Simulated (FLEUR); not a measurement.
# TiSe2 (P-3m1) in FLEUR: settings compared

One crystal, TiSe2, is run at these levels: Wu-Cohen GGA, LDA exchange alone (X-alpha); tasks: band structure, equation of state.

The COD entry that gives the cell may itself be a prediction, so a difference from it is no test against experiment.

All numbers are computed with FLEUR MaX-R8.1 (later development tree); they aren't measurements. Logs are shortened: lines on timing, memory, paths and dates and some standing lists are left out, and cuts for length are marked.

**1. The crystal as given**

The structure is trigonal, space group P-3m1 (No. 164). The conventional cell has a = 3.536 Å, b = 3.536 Å, c = 6.004 Å, α = 90.00°, β = 90.00°, γ = 120.00°. Se (site symmetry 3m) has 3 Ti at 2.55 Å as nearest neighbours. Around Ti (site symmetry -3m) lie 6 Se at 2.55 Å.

**2. Band structure, Wu-Cohen GGA, spin-orbit coupling, no magnetisation**

The input, inp.xml:

```xml
<?xml version="1.0" encoding="UTF-8" standalone="no"?>
<fleurInput fleurInputVersion="0.39">
   <comment>
      TiSe2                                                                                               
   </comment>
   <calculationSetup>
      <cutoffs Kmax="4.39" Gmax="13.6" GmaxXC="13.6" numbands="150"/>
      <scfLoop itmax="60" minDistance="0.00001" maxIterBroyd="15" imix="Anderson" alpha="0.05" precondParam="0.0" spinf="2.0" sdNocoIR="T"/>
      <coreElectrons ctail="T" frcor="F" kcrel="0" coretail_lmax="0"/>
      <xcFunctional name="wc" relativisticCorrections="F"/>
      <magnetism jspins="1"/>
      <soc l_soc="T" theta="0.0" phi="0.0" spav="F"/>
      <expertModes spex="0" secvar="F"/>
      <geometryOptimization l_f="F" forcealpha="1.0" forcemix="BFGS" epsdisp="0.00001" epsforce="0.00001"/>
      <ldaU l_linMix="F" mixParam="0.05" spinf="1.0"/>
   </calculationSetup>
   <cell>
      <bzIntegration valenceElectrons="44.0" mode="hist" fermiSmearingEnergy="0.00183747">
         <kPointListSelection listName="default-1"/>
         <!-- k-points included here -->
         <xi:include xmlns:xi="http://www.w3.org/2001/XInclude" href="kpts.xml"> </xi:include>
      </bzIntegration>
      <!-- symmetry operations included here -->
      <xi:include xmlns:xi="http://www.w3.org/2001/XInclude" href="sym.xml"> </xi:include>
      <bulkLattice scale="1.0">
[... 33 lines left out ...]
         <lo type="SCLO" l="0" n="3" eDeriv="0"/>
         <lo type="SCLO" l="1" n="3" eDeriv="0"/>
         <lo type="SCLO" l="1" n="3" eDeriv="1"/>
         <lo type="SCLO" l="2" n="3" eDeriv="2"/>
         <lo type="SCLO" l="3" n="4" eDeriv="2"/>
      </species>
   </atomSpecies>
   <atomGroups>
      <atomGroup species="Selenium (Se)">
         <relPos label="                   1">-1.000/3.000 1.000/3.000 -.2552000000</relPos>
         <relPos label="                   2">1.000/3.000 -1.000/3.000 .2552000000</relPos>
         <force calculate="T" relaxXYZ="TTT"/>
      </atomGroup>
      <atomGroup species="Titanium (Ti)">
         <relPos label="                   3">.0000000000 .0000000000 .0000000000</relPos>
         <force calculate="T" relaxXYZ="TTT"/>
      </atomGroup>
   </atomGroups>
   <output dos="F" band="F" slice="F">
      <checks vchk="F" cdinf="F"/>
      <bandDOS minEnergy="-.5*Htr" maxEnergy="0.5*Htr" sigma="0.015" storeEVData="T"/>
      <vacuumDOS vacdos="F" integ="F" star="F" nstars="0" locx1="0.0" locy1="0.0" locx2="0.0" locy2="0.0" nstm="0" tworkf="0.0"/>
      <unfoldingBand unfoldBand="F" supercellX="1" supercellY="1" supercellZ="1"/>
      <plotting iplot="0" polar="F">
         <plot TwoD="T" vec1="  1.0  0.0  0.0" vec2="  0.0  1.0  0.0" vec3="  0.0  0.0  1.0" zero="  0.0  0.0  0.0" file="plot"/>
      </plotting>
      <chargeDensitySlicing numkpt="0" minEigenval="0.0" maxEigenval="0.0" nnne="0" pallst="F"/>
      <specialOutput eonly="F"/>
      <moessbauerParams electricFieldGradient="T" isomerShift="T" coreHyperfine="T" valenceHyperfine="T"/>
      <magneticCircularDichroism mcd="F" energyLo="-10.0" energyUp="0.0"/>
   </output>
  <!-- We include the file relax.xml here to enable relaxations (see documentation) -->
  <xi:include xmlns:xi="http://www.w3.org/2001/XInclude" href="relax.xml"> <xi:fallback/> </xi:include>
</fleurInput>
```

The input, crystal.txt:

```
TiSe2
&input cartesian=F /
3.5360000000  0.0000000000  0.0000000000
-1.7680000000  3.0622658278  0.0000000000
0.0000000000  0.0000000000  6.0040000000
1.8897261246
1.0 1.0 1.0

3
34 0.6666666667  0.3333333333  0.7448000000
34 0.3333333333  0.6666666667  0.2552000000
22 0.0000000000  0.0000000000  0.0000000000

&soc 0.0 0.0 /
&kpt div1=7 div2=7 div3=4 gamma=T /
```

The input, inp.xml (bands):

```
<?xml version="1.0" encoding="UTF-8" standalone="no"?>
<fleurInput fleurInputVersion="0.39">
   <comment>
      TiSe2                                                                                               
   </comment>
   <calculationSetup>
      <cutoffs Kmax="4.39" Gmax="13.6" GmaxXC="13.6" numbands="150"/>
      <scfLoop itmax="60" minDistance="0.00001" maxIterBroyd="15" imix="Anderson" alpha="0.05" precondParam="0.0" spinf="2.0" sdNocoIR="T"/>
      <coreElectrons ctail="T" frcor="F" kcrel="0" coretail_lmax="0"/>
      <xcFunctional name="wc" relativisticCorrections="F"/>
      <magnetism jspins="1"/>
      <soc l_soc="T" theta="0.0" phi="0.0" spav="F"/>
      <expertModes spex="0" secvar="F"/>
      <geometryOptimization l_f="F" forcealpha="1.0" forcemix="BFGS" epsdisp="0.00001" epsforce="0.00001"/>
      <ldaU l_linMix="F" mixParam="0.05" spinf="1.0"/>
   </calculationSetup>
   <cell>
      <bzIntegration valenceElectrons="44.0" mode="hist" fermiSmearingEnergy="0.00183747">
         <kPointListSelection listName="path-1"/>
         <!-- k-points included here -->
         <xi:include xmlns:xi="http://www.w3.org/2001/XInclude" href="kpts.xml"> </xi:include>
      </bzIntegration>
      <!-- symmetry operations included here -->
      <xi:include xmlns:xi="http://www.w3.org/2001/XInclude" href="sym.xml"> </xi:include>
      <bulkLattice scale="1.0">
         <bravaisMatrix>
[... 32 lines left out ...]
         <lo type="SCLO" l="0" n="3" eDeriv="0"/>
         <lo type="SCLO" l="1" n="3" eDeriv="0"/>
         <lo type="SCLO" l="1" n="3" eDeriv="1"/>
         <lo type="SCLO" l="2" n="3" eDeriv="2"/>
         <lo type="SCLO" l="3" n="4" eDeriv="2"/>
      </species>
   </atomSpecies>
   <atomGroups>
      <atomGroup species="Selenium (Se)">
         <relPos label="                   1">-1.000/3.000 1.000/3.000 -.2552000000</relPos>
         <relPos label="                   2">1.000/3.000 -1.000/3.000 .2552000000</relPos>
         <force calculate="T" relaxXYZ="TTT"/>
      </atomGroup>
      <atomGroup species="Titanium (Ti)">
         <relPos label="                   3">.0000000000 .0000000000 .0000000000</relPos>
         <force calculate="T" relaxXYZ="TTT"/>
      </atomGroup>
   </atomGroups>
   <output dos="F" band="T" slice="F">
      <checks vchk="F" cdinf="F"/>
      <bandDOS minEnergy="-.5*Htr" maxEnergy="0.5*Htr" sigma="0.015" storeEVData="T"/>
      <vacuumDOS vacdos="F" integ="F" star="F" nstars="0" locx1="0.0" locy1="0.0" locx2="0.0" locy2="0.0" nstm="0" tworkf="0.0"/>
      <unfoldingBand unfoldBand="F" supercellX="1" supercellY="1" supercellZ="1"/>
      <plotting iplot="0" polar="F">
         <plot TwoD="T" vec1="  1.0  0.0  0.0" vec2="  0.0  1.0  0.0" vec3="  0.0  0.0  1.0" zero="  0.0  0.0  0.0" file="plot"/>
      </plotting>
      <chargeDensitySlicing numkpt="0" minEigenval="0.0" maxEigenval="0.0" nnne="0" pallst="F"/>
      <specialOutput eonly="F"/>
      <moessbauerParams electricFieldGradient="T" isomerShift="T" coreHyperfine="T" valenceHyperfine="T"/>
      <magneticCircularDichroism mcd="F" energyLo="-10.0" energyUp="0.0"/>
   </output>
  <!-- We include the file relax.xml here to enable relaxations (see documentation) -->
  <xi:include xmlns:xi="http://www.w3.org/2001/XInclude" href="relax.xml"> <xi:fallback/> </xi:include>
</fleurInput>
```

Potentials or basis: all-electron, FLAPW.

Command:

```bash
inpgen -f crystal.txt -profile fastHighL
# inp.xml edited to the form shown
fleur_MPI
fleur_MPI   # second run, on inp.xml (bands)
```

Standard output:

```text
Welcome to FLEUR        (www.flapw.de)
      MaX-Release 8.1          (www.max-centre.eu)

 ========== k-point set info ==========
 Selected k-point list: default-1
 k-point list type: mesh
 7 x 7 x 4
 Number of k points: 35

 ------------Calculation Setup---------------------------
 Number of MPI-tasks      :            1
 Number of PE/node        :            1
 Number of OMP-threads    :            1
 Most efficient MPI parallelization for:
           1           5           7          35
 Additional eigenvalue parallelization possible
 Number of basis functions:          745
 Approximate size of matrices (H+S) per k-point:         0.008 GB
 --------------------------------------------------------
 Iteration:     1   Distance:       7.67382848 me/bohr^3
 Iteration:     2   Distance:       6.93997434 me/bohr^3
 Iteration:     3   Distance:       3.33827381 me/bohr^3
 Iteration:     4   Distance:       3.17159508 me/bohr^3
 Iteration:     5   Distance:       2.46345576 me/bohr^3
 Iteration:     6   Distance:       0.70173086 me/bohr^3
 Iteration:     7   Distance:       0.40929639 me/bohr^3
 Iteration:     8   Distance:       0.11649796 me/bohr^3
 Iteration:     9   Distance:       0.10599164 me/bohr^3
 Iteration:    10   Distance:       0.03267055 me/bohr^3
 Iteration:    11   Distance:       0.02201132 me/bohr^3
 Iteration:    12   Distance:       0.00391759 me/bohr^3
 Iteration:    13   Distance:       0.00408436 me/bohr^3
 Iteration:    14   Distance:       0.00053875 me/bohr^3
 Iteration:    15   Distance:       0.00010949 me/bohr^3
 Iteration:    16   Distance:       0.00006743 me/bohr^3
 Iteration:    17   Distance:       0.00003225 me/bohr^3
 Iteration:    18   Distance:       0.00000875 me/bohr^3

 ********************************************************************
 Run finished successfully
 Stop message:
   all done
 ********************************************************************
```

It took 7.5 min on 1 thread of Arm Neoverse V1, shared host; peak memory 0.21 GiB.

What came out:

```
Free energy                                           : -155460.7657 eV
Band gap along the path                               : none (metal or under the smearing width)
Valence electrons inside the program's atomic spheres : Se 14.01; Ti 9.95 (radii Se 2.23, Ti 2.23 bohr)
```

Levels at the corners of the path, in eV from the Fermi level:
```tsv
point	band 40	band 41	band 42	band 43	band 44	band 45	band 46	band 47	band 48	band 49
Γ	0.00	0.45	0.45	0.45	0.45	0.49	0.49	0.63	0.63	0.64
M	-2.73	-2.27	-2.27	-1.38	-1.38	0.08	0.08	1.35	1.35	1.73
K	-2.62	-2.58	-2.58	-2.35	-2.35	1.09	1.09	1.60	1.60	1.65
Γ	0.00	0.45	0.45	0.45	0.45	0.49	0.49	0.63	0.63	0.64
A	-2.19	0.10	0.10	0.42	0.42	0.43	0.43	0.44	0.44	1.21
L	-2.47	-1.27	-1.27	-0.92	-0.92	-0.18	-0.18	1.35	1.35	1.70
H	-3.15	-2.09	-2.09	-2.05	-2.05	1.10	1.10	1.22	1.22	1.27
A	-2.19	0.10	0.10	0.42	0.42	0.43	0.43	0.44	0.44	1.21
L	-2.47	-1.27	-1.27	-0.92	-0.92	-0.18	-0.18	1.35	1.35	1.70
M	-2.73	-2.27	-2.27	-1.38	-1.38	0.08	0.08	1.35	1.35	1.73
K	-2.62	-2.58	-2.58	-2.35	-2.35	1.09	1.09	1.60	1.60	1.65
H	-3.15	-2.09	-2.09	-2.05	-2.05	1.10	1.10	1.22	1.22	1.27
```

Core levels (eV from the Fermi level):
```
atom                                                                                                 levels
1 Se  1s1/2 -12492.4, 2s1/2 -1600.1, 2p1/2 -1435.4, 2p3/2 -1393.6, 3s1/2 -207.3, 3p1/2 -151.0, 3p3/2 -145.1
2 Se  1s1/2 -12492.4, 2s1/2 -1600.1, 2p1/2 -1435.4, 2p3/2 -1393.6, 3s1/2 -207.3, 3p1/2 -151.0, 3p3/2 -145.1
3 Ti                                                1s1/2 -4861.2, 2s1/2 -531.7, 2p1/2 -443.2, 2p3/2 -437.4
```

Caveat: spin-orbit coupling is added in second variation on a limited number of bands.

[end of part 1 of 2]
